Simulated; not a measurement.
Level of theory: DFT PBE, scalar-relativistic, plane waves, PAW. Cutoff 420 eV, Γ-centred meshes of about 0.25 Å⁻¹ or finer for metals and 0.3 Å⁻¹ for insulators (2π included), Gaussian smearing. No spin polarisation.

This relaxed BaS cell comes from a structure search over trial cells.

```cif
data_structure
_symmetry_space_group_name_H-M 'Fm-3m'
_symmetry_Int_Tables_number 225
_cell_length_a 6.4293
_cell_length_b 6.4293
_cell_length_c 6.4293
_cell_angle_alpha 90.000
_cell_angle_beta 90.000
_cell_angle_gamma 90.000
_cell_volume 265.76
loop_
_atom_site_label
_atom_site_type_symbol
_atom_site_symmetry_multiplicity
_atom_site_Wyckoff_symbol
_atom_site_fract_x
_atom_site_fract_y
_atom_site_fract_z
_atom_site_occupancy
Ba1 Ba 4 a 0.00000 0.00000 0.00000 1
S1 S 4 b 0.50000 0.00000 0.00000 1
```

Problem. Is it a true minimum?

Solution. As far as tested, yes. The phonons on a 4×4×4 q mesh of the computed 2-atom cell show no imaginary mode. After random moves of the atoms it relaxes back. The optical modes at Γ lie at 135 cm⁻¹ without the long-range field that lifts LO modes in polar insulators, and the highest mode on the mesh lies at 234 cm⁻¹. The cell is of the rock salt type. Ba has 6 S at 3.21 Å; S is surrounded by 6 Ba at 3.21 Å. It has the structure into which a cell as deposited in COD relaxes.

Wall time of the runs, where recorded: PBE cell relaxation (3 runs, 2 atoms), 4.2 to 5.6 s each on one thread; PBE phonon run, 92 s on 3 threads. They ran on Intel Xeon 6975P-C (Granite Rapids). Each time covers all that its run computed. The hosts were shared, and the program was a development build.
